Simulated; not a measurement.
Electric field gradients in TeO2

The cell is a structure deposited in the COD whose atoms were relaxed with PBE, the cell held.

Space group P4_12_12 (No. 92); a = 4.7960, c = 7.6260 Å.

```csv
site,Wyckoff,site symmetry,x,y,z
Te,4a,..2,0.0197,0.0197,0.0000
O,8b,1,0.1363,0.2538,0.1905
```

One atom of each set is listed.

The numbers come from a DFT calculation (r2SCAN, plane waves and PAW, scalar-relativistic, 500 eV cutoff, Γ-centred 5×5×3 k-points, Fermi–Dirac smearing 0.02 eV).

Conventions: |V_zz| ≥ |V_yy| ≥ |V_xx|, η = (V_xx − V_yy)/V_zz, C_Q = eQV_zz/h.

O-17: I = 5/2, Q = -25.58 mb. Q values from Pyykkö, Mol. Phys. 116, 1328 (2018).

```
site  atoms                      first shell  V_xx, V_yy, V_zz (10²¹ V/m²)     η  C_Q (MHz)
  Te      4               4 O at 1.92–2.13 Å            15.58, 30.6, -46.2  0.32          –
   O      8  2 Te at 1.92–2.13 Å, angle 137°           -3.24, -9.48, 12.72  0.49      -7.87
```

At Te V_zz points towards the open side of its shell (within 1°). At O V_zz points along the shorter of its two bonds, to Te (within 11°).

Te has no stable isotope with a ground-state quadrupole moment in the table, so no C_Q is given.

The largest force is 0.7 eV/Å, so the atoms aren't at the calculated equilibrium and relaxing them would move these values. Without spin–orbit coupling the gradients at and beside Te can be off by some per cent, at some sites by more.

Hardware: 1 thread of Arm Neoverse V2 (aarch64; 8 cores open to the job, memory cap 2.5 GiB, no GPU), a shared host with a load of 0.7 a core. Wall time 31 s, CPU time 31 s, peak memory 0.71 GiB.
